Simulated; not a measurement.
NiPt3 under changes of volume

One of the cells (14.323 Å³/atom); the others are scaled copies at fixed shape and fractional positions:

```
CELL_PARAMETERS angstrom
3.85504 0.00000 0.00000
0.00000 3.85504 0.00000
0.00000 0.00000 3.85504
ATOMIC_POSITIONS crystal
Pt 0.50000 0.50000 0.00000
Pt 0.50000 0.00000 0.50000
Pt 0.00000 0.50000 0.50000
Ni 0.00000 0.00000 0.00000
```

The cell comes from a database or a generator and needn't be the stable form of this composition.

* Program: an electronic-structure code
* Functional: PBE
* Potentials or basis: built-in PAW
* Cutoff: 420 eV (not typed: the program's choice for these potentials)
* k mesh: 7 × 7 × 7
* Occupations: fermi-dirac, width 0.05 eV
* Spin: collinear spin, ferromagnetic start
* Starting moments: [0.0, 0.0, 0.0, 1.0] μB

```tsv
volume (Å³/atom)	energy over the lowest point (meV/atom)	pressure (GPa)	moment (μB per cell)
13.463	70.61	22.7	0.80
13.750	36.68	15.7	0.84
14.036	14.48	9.5	0.87
14.323	2.67	4.1	0.91
14.609	0.00	-0.7	0.95
14.896	?	?	?
15.182	17.97	-8.7	1.02
```

Task: What does the run at 14.896 Å³/atom give?

Result: Energy over the lowest point 5.42 meV/atom; pressure -5.0 GPa; moment 0.98 μB per cell.

Worked out: A Birch-Murnaghan fit of order 3 (a polynomial in V^(-2/3)) to the other rows has its minimum at 14.56 Å³/atom with B0 = V·E''(V) = 235 GPa and B' = 5.3. It gives 5.42 meV/atom at 14.896 Å³/atom, against the run's 5.42, and -dE/dV = -5.1 GPa, against -5.0. A straight line through the other rows of the moment, of slope 0.128 μB per Å³/atom, gives 0.98 μB, against the run's 0.98.

Energies are extrapolated to zero smearing.

Run times: 7 timed runs behind this (PBE single point; inputs of 4 atoms) took 4.7 to 6 s of wall time each (median 4.9 s), on 2 threads of Arm Neoverse V1. Launch command: `dft run input.yaml --threads 2 --pin off --max-ram 5120MiB --backend cpu --events-out ev --progress --plain --runs-dir out`. The hosts were shared, so the times are rough. The program was a development build.
